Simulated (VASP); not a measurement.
# Na: interface pinning, by target temperature

Na, P6_3/mmc (no. 194), 384 atoms in the cell. PBE, interface pinning; PAW potentials Na (PBE set).

| Target temperature (K) | Chemical potential of the solid less the liquid's (meV/atom) | Standard error of that difference (meV/atom) | Potential energy of the liquid less the solid's (meV/atom) | Q6 of the solid | Q6 of the liquid | Time (s) |
|---|---|---|---|---|---|---|
| 352 | -1.74 | 0.38 | 29.7 | 0.358 | 0.056 | 1030 |
| 371 | -0.69 | 0.54 | 28.2 | 0.348 | 0.052 | 1108 |
| 393 | 1.49 | 0.22 | 28.9 | 0.335 | 0.052 | 888 |

Limits: the forces come from a machine-learned force field (ML_FF) trained on 36 atoms, 2x2x1 mesh in a run that isn't shown, not from a calculation at each step.

## Input of the first row

INCAR.step1:
```
IBRION = 0 ; ISIF = 3
ISYM = 0 ; LANGEVIN_GAMMA = 5
LANGEVIN_GAMMA_L = 5 ; MDALGO = 3
ML_LMLFF = True ; ML_MODE = run
ML_OUTBLOCK = 10 ; NSW = 8000
OFIELD_A = 0 ; OFIELD_KAPPA = 1
OFIELD_Q6_FAR = 5.096 ; OFIELD_Q6_NEAR = 4.238
PMASS = 300 ; POTIM = 2.0
RANDOM_SEED = 739118 0 0 ; TEBEG = 352
TEEND = 352
```

INCAR.step2, as INCAR.step1 but for:
```
- NSW = 8000
- TEBEG = 352
- TEEND = 352
+ LATTICE_CONSTRAINTS = .FALSE. .FALSE. .TRUE.
+ NSW = 6000
+ TEBEG = 667
+ TEEND = 667
```

INCAR.step3, as INCAR.step2 but for:
```
- NSW = 6000
- TEBEG = 667
- TEEND = 667
+ NSW = 8000
+ TEBEG = 352
+ TEEND = 352
```

INCAR.step4, as INCAR.step3 but for:
```
- ISIF = 3
- LATTICE_CONSTRAINTS = .FALSE. .FALSE. .TRUE.
- NSW = 8000
- TEBEG = 352
- TEEND = 352
+ ISIF = 2
+ NSW = 6000
+ TEBEG = 667
+ TEEND = 667
```

INCAR.step5:
```
IBRION = 0 ; ISIF = 3
ISYM = 0 ; LANGEVIN_GAMMA = 5
LANGEVIN_GAMMA_L = 5 ; LATTICE_CONSTRAINTS = .FALSE. .FALSE. .TRUE.
MDALGO = 3 ; ML_LMLFF = True
ML_MODE = run ; ML_OUTBLOCK = 10
NSW = 40000 ; OFIELD_A = 0.207
OFIELD_KAPPA = 227.9 ; OFIELD_Q6_FAR = 5.096
OFIELD_Q6_NEAR = 4.238 ; PMASS = 300
POTIM = 2.0 ; RANDOM_SEED = 739118 0 0
TEBEG = 352 ; TEEND = 352
```

KPOINTS:
```
k-points
0
Gamma
  1 1 1
```

ICONST:
```
LA 1 2 0
LA 1 3 0
LA 2 3 0
```

POSCAR.step1:
```
Na
1.0
   15.0680000000      0.0000000000      0.0000000000
    0.0000000000     19.5739061766      0.0000000000
    0.0000000000      0.0000000000     49.2320000000
Na
384
Direct
    0.1250000000      0.0555555555      0.0937500000
    0.1250000000      0.0555555555      0.2187500000
    0.1250000000      0.0555555555      0.3437500000
    0.1250000000      0.0555555555      0.4687500000
    0.1250000000      0.0555555555      0.5937500000
    0.1250000000      0.0555555555      0.7187500000
    0.1250000000      0.0555555555      0.8437500000
    0.1250000000      0.0555555555      0.9687500000
    0.1250000000      0.3888888889      0.0937500000
    0.1250000000      0.3888888889      0.2187500000
    0.1250000000      0.3888888889      0.3437500000
    0.1250000000      0.3888888889      0.4687500000
    0.1250000000      0.3888888889      0.5937500000
    0.1250000000      0.3888888889      0.7187500000
    0.1250000000      0.3888888889      0.8437500000
    0.1250000000      0.3888888889      0.9687500000
    0.1250000000      0.7222222222      0.0937500000
    0.1250000000      0.7222222222      0.2187500000
    0.1250000000      0.7222222222      0.3437500000
    0.1250000000      0.7222222222      0.4687500000
    0.1250000000      0.7222222222      0.5937500000
    0.1250000000      0.7222222222      0.7187500000
    0.1250000000      0.7222222222      0.8437500000
    0.1250000000      0.7222222222      0.9687500000
    0.3750000000      0.0555555555      0.0937500000
    0.3750000000      0.0555555555      0.2187500000
    0.3750000000      0.0555555555      0.3437500000
    0.3750000000      0.0555555555      0.4687500000
    0.3750000000      0.0555555555      0.5937500000
    0.3750000000      0.0555555555      0.7187500000
    0.3750000000      0.0555555555      0.8437500000
    0.3750000000      0.0555555555      0.9687500000
    0.3750000000      0.3888888889      0.0937500000
    0.3750000000      0.3888888889      0.2187500000
    0.3750000000      0.3888888889      0.3437500000
    0.3750000000      0.3888888889      0.4687500000
    0.3750000000      0.3888888889      0.5937500000
    0.3750000000      0.3888888889      0.7187500000
    0.3750000000      0.3888888889      0.8437500000
    0.3750000000      0.3888888889      0.9687500000
    0.3750000000      0.7222222222      0.0937500000
    0.3750000000      0.7222222222      0.2187500000
    0.3750000000      0.7222222222      0.3437500000
    0.3750000000      0.7222222222      0.4687500000
    0.3750000000      0.7222222222      0.5937500000
    0.3750000000      0.7222222222      0.7187500000
    0.3750000000      0.7222222222      0.8437500000
    0.3750000000      0.7222222222      0.9687500000
    0.6250000000      0.0555555555      0.0937500000
    0.6250000000      0.0555555555      0.2187500000
    0.6250000000      0.0555555555      0.3437500000
    0.6250000000      0.0555555555      0.4687500000
    0.6250000000      0.0555555555      0.5937500000
    0.6250000000      0.0555555555      0.7187500000
    0.6250000000      0.0555555555      0.8437500000
    0.6250000000      0.0555555555      0.9687500000
    0.6250000000      0.3888888889      0.0937500000
    0.6250000000      0.3888888889      0.2187500000
    0.6250000000      0.3888888889      0.3437500000
    0.6250000000      0.3888888889      0.4687500000
    0.6250000000      0.3888888889      0.5937500000
    0.6250000000      0.3888888889      0.7187500000
    0.6250000000      0.3888888889      0.8437500000
    0.6250000000      0.3888888889      0.9687500000
    0.6250000000      0.7222222222      0.0937500000
    0.6250000000      0.7222222222      0.2187500000
    0.6250000000      0.7222222222      0.3437500000
    0.6250000000      0.7222222222      0.4687500000
    0.6250000000      0.7222222222      0.5937500000
[... 263 lines left out ...]
    0.3750000000      0.9444444444      0.5312500000
    0.3750000000      0.9444444444      0.6562500000
    0.3750000000      0.9444444444      0.7812500000
    0.3750000000      0.9444444444      0.9062500000
    0.6250000000      0.2777777778      0.0312500000
    0.6250000000      0.2777777778      0.1562500000
    0.6250000000      0.2777777778      0.2812500000
    0.6250000000      0.2777777778      0.4062500000
    0.6250000000      0.2777777778      0.5312500000
    0.6250000000      0.2777777778      0.6562500000
    0.6250000000      0.2777777778      0.7812500000
    0.6250000000      0.2777777778      0.9062500000
    0.6250000000      0.6111111111      0.0312500000
    0.6250000000      0.6111111111      0.1562500000
    0.6250000000      0.6111111111      0.2812500000
    0.6250000000      0.6111111111      0.4062500000
    0.6250000000      0.6111111111      0.5312500000
    0.6250000000      0.6111111111      0.6562500000
    0.6250000000      0.6111111111      0.7812500000
    0.6250000000      0.6111111111      0.9062500000
    0.6250000000      0.9444444444      0.0312500000
    0.6250000000      0.9444444444      0.1562500000
    0.6250000000      0.9444444444      0.2812500000
    0.6250000000      0.9444444444      0.4062500000
    0.6250000000      0.9444444444      0.5312500000
    0.6250000000      0.9444444444      0.6562500000
    0.6250000000      0.9444444444      0.7812500000
    0.6250000000      0.9444444444      0.9062500000
    0.8750000000      0.2777777778      0.0312500000
    0.8750000000      0.2777777778      0.1562500000
    0.8750000000      0.2777777778      0.2812500000
    0.8750000000      0.2777777778      0.4062500000
    0.8750000000      0.2777777778      0.5312500000
    0.8750000000      0.2777777778      0.6562500000
    0.8750000000      0.2777777778      0.7812500000
    0.8750000000      0.2777777778      0.9062500000
    0.8750000000      0.6111111111      0.0312500000
    0.8750000000      0.6111111111      0.1562500000
    0.8750000000      0.6111111111      0.2812500000
    0.8750000000      0.6111111111      0.4062500000
    0.8750000000      0.6111111111      0.5312500000
    0.8750000000      0.6111111111      0.6562500000
    0.8750000000      0.6111111111      0.7812500000
    0.8750000000      0.6111111111      0.9062500000
    0.8750000000      0.9444444444      0.0312500000
    0.8750000000      0.9444444444      0.1562500000
    0.8750000000      0.9444444444      0.2812500000
    0.8750000000      0.9444444444      0.4062500000
    0.8750000000      0.9444444444      0.5312500000
    0.8750000000      0.9444444444      0.6562500000
    0.8750000000      0.9444444444      0.7812500000
    0.8750000000      0.9444444444      0.9062500000
```

POSCAR.step2:
```
Na
1.0
   15.2815960000     -0.0000000000      0.0000020000
    0.0000000000     20.0976270000      0.0000000000
    0.0000000000      0.0000000000     49.0174590000
  Na
   384
Direct
    0.1143540938     -0.0056236782      0.0918521216
    0.1391011067      0.0353426396      0.2177692903
    0.1062719371      0.0155178190      0.3293645227
    0.0984248928      0.0352275159      0.4508098307
    0.1254351601      0.0099196940      0.5825684337
    0.1467294633      0.0354226561      0.7133434638
    0.1087708541      0.0334808405      0.8470599162
    0.0689677012      0.0242942131      0.9612784371
    0.1096432932      0.3577978251      0.0932423361
    0.1152737813      0.3699623145      0.2197692158
    0.1563763759      0.3419757211      0.3402349533
    0.1029978312      0.3322896837      0.4639733297
    0.1325324642      0.3481170995      0.5746211768
    0.0900651520      0.3617609280      0.7126527709
    0.0617808646      0.3419577896      0.8322845743
    0.1239545588      0.3707899908      0.9637690577
    0.1355073189      0.6770994099      0.0877539639
    0.1179969161      0.6858783639      0.2271742051
    0.1542098530      0.6600429623      0.3358704017
    0.1462793187      0.6779218855      0.4582339886
    0.1265335388      0.7149050114      0.5803043190
    0.1344709554      0.6996452149      0.7150465343
    0.1370070993      0.6884486992      0.8401193053
    0.1078037989      0.6674974543      0.9665047508
    0.3601323274      0.0227470216      0.0790510276
    0.3494288572      0.0276704103      0.2132566401
    0.3841053833      0.0151862282      0.3316689123
    0.3746701369      0.0214880436      0.4581339203
    0.3826578984      0.0482736713      0.5844597801
    0.3677157048      0.0427004508      0.7139712708
    0.3875051879      0.0162797371      0.8316106915
    0.3599756998      0.0156934210      0.9704859625
    0.3817707931      0.3572435490      0.0821471564
    0.3748374850      0.3536790236      0.2029040259
    0.4077065663      0.3498811504      0.3322019114
    0.3799586743      0.3438770199      0.4617317941
    0.3434017084      0.3729917176      0.5849628180
    0.3632156543      0.3493288059      0.7203805515
    0.3515773874      0.3483740936      0.8419963876
    0.3488786152      0.3614936214      0.9597314555
    0.3702707250      0.6885350946      0.1015440472
    0.3575725338      0.6658403001      0.2142045110
    0.3909879747      0.6616174263      0.3320789030
    0.3750323936      0.6808161401      0.4659156136
    0.3354141210      0.6973577441      0.5995954730
    0.3665890193      0.7112229620      0.7271362163
    0.3976264951      0.6898217112      0.8380444746
    0.3588299616      0.6812571103      0.9683415894
    0.6048486949      0.0045051111      0.0822771806
    0.6291550458      0.0094889150      0.2087967951
    0.6005101755      0.0055715085      0.3371200936
    0.6263375658      0.0371952776      0.4564026334
    0.6248040495      0.0091538293      0.5915104955
    0.6291039496      0.0295180138      0.7162747291
    0.6149167537      0.0354866798      0.8419041749
    0.6024911084      0.0126984230      0.9610436534
    0.6155210738      0.3516723747      0.0904689837
    0.6437214808      0.3285418462      0.2021258468
    0.6434963277      0.3249656668      0.3500379276
    0.6276913521      0.3604929348      0.4675364990
    0.6092907982      0.3226835957      0.5882085883
    0.5939839621      0.3561016018      0.7250189326
    0.5927935192      0.3334734932      0.8330408523
    0.6312739199      0.3633893297      0.9655386050
    0.5814010998      0.6839711950      0.0763069055
    0.5886058792      0.6809282643      0.2266682496
    0.6309278186      0.6471396168      0.3412389188
    0.6426322625      0.6947278804      0.4565678707
    0.6086070436      0.6870778525      0.5910140581
[... 263 lines left out ...]
    0.3796582509      0.9116555157      0.5288782546
    0.3750485897      0.9066835562      0.6597870520
    0.3756408984      0.9241568519      0.7753026886
    0.3731412174      0.9291304446      0.9003034109
    0.5931758780      0.2395851090      0.0303399132
    0.6232346445      0.2540696232      0.1469087967
    0.6020342037      0.2425818461      0.2761132331
    0.6455504178      0.2188304587      0.3997922603
    0.6293157156      0.2329902674      0.5193912166
    0.6128193172      0.2653857070      0.6592183949
    0.6744077714      0.2323801156      0.7820470114
    0.5816745841      0.2608624273      0.8970568552
    0.6423049107      0.5778014705      0.0222805628
    0.6399087368      0.5682474552      0.1565422796
    0.6235723697      0.5943434463      0.2740279764
    0.6248591895      0.5558399059      0.4038625194
    0.6219257946      0.5822208589      0.5316122465
    0.6258772733      0.5984250959      0.6505071434
    0.5854844049      0.6155336064      0.7719679234
    0.6033264465      0.5946463952      0.8874308279
    0.6512808781      0.9115752104      0.0252425585
    0.6353511422      0.9086501727      0.1502812440
    0.6254548284      0.8968186439      0.2738490041
    0.6674486610      0.9146494176      0.3962809164
    0.6470237668      0.8953935291      0.5316316144
    0.6333983780      0.9262284104      0.6611037121
    0.6120030818      0.9293214469      0.7747653252
    0.6507425430      0.9041121640      0.9006907632
    0.8624463646      0.2527999126      0.0255157790
    0.8795189042      0.2367369491      0.1484682319
    0.8737544365      0.2500511805      0.2702524614
    0.8729839687      0.2291652040      0.4047848779
    0.8649309287      0.2406831496      0.5348421129
    0.9026239212      0.2507544327      0.6539193936
    0.9213110895      0.2866088363      0.7735105970
    0.8296751296      0.2481792277      0.9028312892
    0.8776052842      0.5761997970      0.0230014148
    0.8541770898      0.5608493432      0.1507548404
    0.9055182541      0.5794060447      0.2736042359
    0.8662692465      0.5627405861      0.3956415557
    0.8760637909      0.5717550420      0.5307254686
    0.8985703033      0.5686648624      0.6521169394
    0.8355347752      0.5978862808      0.7868682083
    0.8604634080      0.5905459880      0.9000557992
    0.8786608709      0.9119126543      0.0354670943
    0.8454832953      0.8591841557      0.1617600915
    0.8676058638      0.8980393663      0.2707715471
    0.9146708642      0.9198693182      0.3894884372
    0.8518718558      0.9175262974      0.5257413209
    0.8751874226      0.9402792225      0.6536279184
    0.8874102995      0.9630797306      0.7860666648
    0.8773800421      0.9241681369      0.9034730682
```

2 further input files aren't shown.

Commands (each step's output is kept before the next begins):
```
cat potpaw_PBE.64/Na/POTCAR > POTCAR
cp ../ML_FF ML_FF
cp INCAR.step1 INCAR
cp POSCAR.step1 POSCAR
mpirun -np 8 vasp_std > vasp.out
cp CONTCAR POSCAR
cp ../ML_FF ML_FF
# POSCAR: last frame of step 1 in its mean cell
cp INCAR.step2 INCAR
cp POSCAR.step2 POSCAR
mpirun -np 8 vasp_std > vasp.out
cp CONTCAR POSCAR
cp ../ML_FF ML_FF
cp INCAR.step3 INCAR
mpirun -np 8 vasp_std > vasp.out
cp CONTCAR POSCAR
cp ../ML_FF ML_FF
# POSCAR: last frame of step 1 in its mean cell, atoms of the lower half held
cp INCAR.step4 INCAR
cp POSCAR.step4 POSCAR
mpirun -np 8 vasp_std > vasp.out
cp CONTCAR POSCAR
cp ../ML_FF ML_FF
# POSCAR: last frame of the step before, all atoms free; OFIELD_A midway between the solid's and the liquid's Q6
cp INCAR.step5 INCAR
cp POSCAR.step5 POSCAR
mpirun -np 8 vasp_std > vasp.out
```

Changes of the last row against the first:
```
(step 1)
- TEBEG = 352
- TEEND = 352
+ TEBEG = 393
+ TEEND = 393
(step 3)
- TEBEG = 352
- TEEND = 352
+ TEBEG = 393
+ TEEND = 393
(step 5)
- TEBEG = 352
- TEEND = 352
- OFIELD_A = 0.207
+ TEBEG = 393
+ TEEND = 393
+ OFIELD_A = 0.1934
```

VASP 6.6.1 took 1030 s on 8 cores (Intel Xeon Platinum 8259CL @ 2.50GHz (Skylake/Cascade Lake)), a shared host.
